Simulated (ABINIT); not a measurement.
Runs of ABINIT 10.8.3 (patched build) on CrB2. It takes space group P6/mmm (No. 191, hexagonal). The conventional cell has a = 2.970 Å, b = 2.970 Å, c = 3.070 Å, α = 90.00°, β = 90.00°, γ = 120.00°. Cr (site symmetry 6/mmm) has 12 B at 2.30 Å as nearest neighbours. Around B (site symmetry -6m2) lie 3 B at 1.71 Å. 

| U | gap on the mesh (eV) | pressure (GPa) | moment (μB) |
| --- | --- | --- | --- |
| Cr d U = 4 eV | none | -0.4 | 2.27 |
| Cr d U = 2 eV | none | -7.6 | (c) |
| Cr d U = 6 eV | none | 7.5 | 2.51 |
| Cr d U = 8 eV | none | 15.0 | (a) |
| Cr d U = 0 eV | none | (b) | 0.87 |

Alike in all rows: task single point; level LDA+U; potentials or basis JTH PAW PBE v2.0; spin collinear, ferromagnetic start; cell as given; k mesh 10 × 10 × 9; cutoff (eV) 626; smearing fermi-dirac 0.05 eV.

Task: Fill in the values left out.

Result: (a) 2.72; (b) -18.8; (c) 1.98.

Caveats: the PAW data sets were made with another functional, which shifts forces and pressure a little; a cell with one magnetic atom can't hold antiferromagnetic order, which such compounds often take; the U is typed as a test and isn't derived for this compound; the atomic spheres overlap.

A gap of «none» marks a metal or a gap under the smearing width.

Time and hardware: 5 timed runs behind this (LDA+U single point; inputs of 3 atoms) needed 91 to 95 s of wall time each (median 94 s), on one thread of Arm Neoverse V1. Launch command: `abinit run.abi > log 2>&1`. The hosts were shared, so the times are rough.
